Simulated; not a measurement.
How far is PAW off for K?

```yaml
crystal:
  lattice:
    - [-2.61800, 2.61800, 2.61800]
    - [2.61800, -2.61800, 2.61800]
    - [2.61800, 2.61800, -2.61800]
  atoms:
    - { symbol: K, position: [0.00000, 0.00000, 0.00000] }
```

The cell is a measured one (Crystallography Open Database entry 9011006); the temperature and pressure of the measurement aren't taken into account, and nothing was relaxed.

Methods: DFT, r2SCAN, PAW with the program's default frozen-core files, scalar-relativistic; DFT, r2SCAN, all-electron LAPW, scalar-relativistic.

For PAW: a Γ-centred 10×10×10 k mesh, Fermi–Dirac smearing of 0.08 eV, cutoff 500 eV, no spin polarisation; the PAW files were made with PBE, and the program remakes their frozen cores for this functional. LAPW targets a basis error of 0.5 meV/atom. The runs share mesh, smearing and spin set-up. Plane-wave (PAW) pressures include the program's estimate of the Pulay term.

Stress and pressure are positive in compression.

Levels count from the Fermi level.

```tsv
quantity	PAW	LAPW
pressure (GPa)	0.25	0.25
highest filled level at Γ (eV)	-2.334	-2.334
lowest empty level at Γ (eV)	4.782	4.786
highest filled level at H (eV)	-16.286	-16.309
lowest empty level at H (eV)	1.772	1.776
highest filled level at N (eV)	-16.232	-16.255
lowest empty level at N (eV)	0.573	0.576
```

PAW's pressure differs from the LAPW value by about 0.01 GPa or less.

Run times: of two timed runs behind this, the shorter needed 2.8 s of wall time and the longer 6.2 s, on one thread of Arm Neoverse V2. Launch command: `dft run input.yaml --threads 1 --pin off --max-ram 2048MiB --backend cpu --events-out ev --progress --plain --runs-dir out`. The hosts were shared, and the program was a development build.
